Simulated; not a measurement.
## Equation of state of CdTe from a dense series

```
CELL_PARAMETERS angstrom
4.63327 0.00000 0.00000
-2.31663 4.01253 0.00000
0.00000 0.00000 7.60243
ATOMIC_POSITIONS crystal
Cd 0.33333 0.66667 0.00036
Cd 0.66667 0.33333 0.50036
Te 0.33333 0.66667 0.37464
Te 0.66667 0.33333 0.87464
```

Atoms are numbered in the order listed.

Conventional cell: a = 4.633 Å, b = 4.633 Å, c = 7.602 Å, α = 90.00°, β = 90.00°, γ = 120.00°. Cd (atom 1) is surrounded by 4 Te at 2.84 to 2.85 Å. Around Te (atom 3) lie 4 Cd at 2.84 to 2.85 Å.

The cell is the one relaxed in the Materials Project (mp-12779), not relaxed further here; entries there can be hypothetical.

No spin–orbit coupling, which matters for the heavy atoms here.

These are results of an electronic-structure code, DFT, PBE, all-electron LAPW, scalar-relativistic, not measurements.

Settings: a Γ-centred 8×8×4 k mesh, Fermi–Dirac smearing of 0.01 eV, basis error target 0.5 meV/atom, no spin polarisation.

The cell is scaled evenly. Fractional coordinates are held (clamped ions).

```json
{"V (Å³/atom)": "33.214", "P (GPa)": "3.80"}
{"V (Å³/atom)": "34.628", "P (GPa)": "1.82"}
{"V (Å³/atom)": "34.981", "P (GPa)": "1.39"}
{"V (Å³/atom)": "35.334", "P (GPa)": "0.98"}
{"V (Å³/atom)": "35.688", "P (GPa)": "0.60"}
{"V (Å³/atom)": "36.041", "P (GPa)": "0.23"}
{"V (Å³/atom)": "36.748", "P (GPa)": "-0.44"}
{"V (Å³/atom)": "37.454", "P (GPa)": "-1.03"}
```

**Question.** Fit a third-order Birch–Murnaghan curve to the pressures.

**Answer.** P = (3B0/2)(y^(7/2) − y^(5/2))[1 + (3/4)(B0′ − 4)(y − 1)] with y = (V0/V)^(2/3) fits within 0.01 GPa for V0 = 36.279 Å³/atom, B0 = 35.0 GPa and B0′ = 4.72.

**Question.** Predict the pressure at the withheld volume, 33.921 Å³/atom.

**Answer.** There y = 1.0458, so the fit gives 2.75 GPa; the run gave 2.75 GPa.

Time and hardware: 9 timed runs behind this (inputs of 4 atoms) took 57 s to 3.1 min of wall time each (median 2.5 min), on one thread of Arm Neoverse V1 or Intel Xeon 6975P-C (Granite Rapids), where recorded. Some hosts were shared, and the program was a development build.
